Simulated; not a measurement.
Runs of the program on InRh. The structure is cubic, space group Pm-3m (No. 221). The conventional cell has a = 3.196 Å, b = 3.196 Å, c = 3.196 Å, α = 90.00°, β = 90.00°, γ = 90.00°. In (site symmetry m-3m) is surrounded by 8 Rh at 2.77 Å. Around Rh (site symmetry m-3m) lie 8 In at 2.77 Å.

| task | level | cell | smearing | gap on the mesh (eV) | pressure (GPa) | relaxed volume (Å³/atom) |
| --- | --- | --- | --- | --- | --- | --- |
| relaxation of cell and atoms | BLYP | relaxed | fermi-dirac 0.05 eV | none | 0.0 | (a) |
| single point | PBE | as given | gaussian 0.025 eV | none | 6.3 | - |
| relaxation of cell and atoms | BLYP+D3(BJ) | relaxed | fermi-dirac 0.05 eV | none | 0.0 | 16.49 |
| relaxation of cell and atoms | revPBE+D3(BJ) | relaxed | fermi-dirac 0.05 eV | none | 0.0 | 16.18 |
| single point | PBE | as given | gaussian 0.026 eV | none | 6.3 | - |

Alike in all rows: potentials or basis built-in PAW; no spin polarisation; k mesh 8 × 8 × 8; cutoff (eV) 420.

**Question.** Estimate the missing entries.

**Answer.** (a) 17.94.

Caveats: the plane-wave basis is chosen anew once the cell has moved, so the energies of steps on either side of that aren't comparable (some runs); the PAW data sets come from PBE, with cores solved anew for the run's functional, which leaves a small shift of forces and pressure (some runs); pairwise dispersion overbinds metals, which lowers pressure and volume (some runs).

A k mesh can miss the band edges, and the runs leave out spin-orbit coupling on In, Rh.

A gap of «none» marks a metal or a gap under the smearing width.

Wall times with 2 atoms in the input: PBE single point (2 runs), 1.8 to 1.9 s each; revPBE+D3(BJ) cell relaxation, 9 s; BLYP+D3(BJ) cell relaxation, 11 s; BLYP cell relaxation, 12 s. They ran on 2 threads of Intel Xeon at 2.5 GHz (Skylake/Cascade Lake). Launch command: `dft run input.yaml --threads 2 --pin off --max-ram 5632MiB --backend cpu --events-out ev --progress --plain --runs-dir out`. Each time covers all that its run computed. The hosts were shared, and the program was a development build.
